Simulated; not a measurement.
Crystal: Os.

```
Os
1.0
     2.73410    0.00000    0.00000
    -1.36705    2.36780    0.00000
     0.00000    0.00000    4.31970
Os
2
Direct
  0.66667 0.33333 0.75000
  0.33333 0.66667 0.25000
```

Base run:

```yaml
Program: an electronic-structure code
Functional: PBEsol
Potentials_or_basis: all-electron LAPW, scalar-relativistic
Cutoff: 295 eV
Density_cutoff: 1180 eV
Basis_error_allowed: 0.001 eV/atom
k_mesh: 11 × 11 × 6
Occupations: fermi-dirac, width 0.05 eV
Spin: no spin polarisation
```

Its results: pressure -2.7 GPa.

The run is repeated on the same cell with these changes: functional from PBEsol to r2SCAN. What comes out?

Pressure 1.1 GPa.

Not every run made on this cell is shown here.

Run times: of two timed runs behind this, the shorter needed 9.7 s of wall time and the longer 37 s, on one thread of AMD EPYC 9R45 (Zen 5) or Arm Neoverse V2. Shared hosts; development build.
